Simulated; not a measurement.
All numbers below come from DFT PBE+D3(BJ), scalar-relativistic, plane waves, PAW. Settings: cutoff 420 eV, Γ-centred meshes spaced at most about 0.3 Å⁻¹ (2π included), Gaussian smearing. No spin polarisation.

These are static total energies at zero pressure.

Problem. Which of these relaxed structures of AgBr is the lowest in energy?
A. Space group P6_3/mmc (No. 194), hexagonal, a = 3.836 Å, c = 7.383 Å. Ag has 6 Br at 2.88 Å; Br has 6 Ag at 2.88 Å.
B. Space group Fm-3m (No. 225), cubic, a = 5.731 Å. Ag has 6 Br at 2.87 Å; Br is surrounded by 6 Ag at 2.87 Å.

Solution. B. The other, A, lies 57 meV/atom higher. Forms: B rock salt type, Fm-3m; A P6_3/mmc. Counting Br atoms around Ag (those within 1.25 times the shortest such distance or 1.15 times the sum of covalent radii, 1.27 where that leaves under three): B has Ag 6; A has Ag 6. Origin: A, invented; B, reached from a Materials Project cell, among other starts. Shaken at random and relaxed again, A falls into a cell with the nickel arsenide type, space group P6_3/mmc (No. 194), 50 meV/atom lower, so it is a saddle point or a shallow minimum.

Cells without such a test can be saddle points. Some candidate types were left out of the draw beforehand, so a known form may be missing.
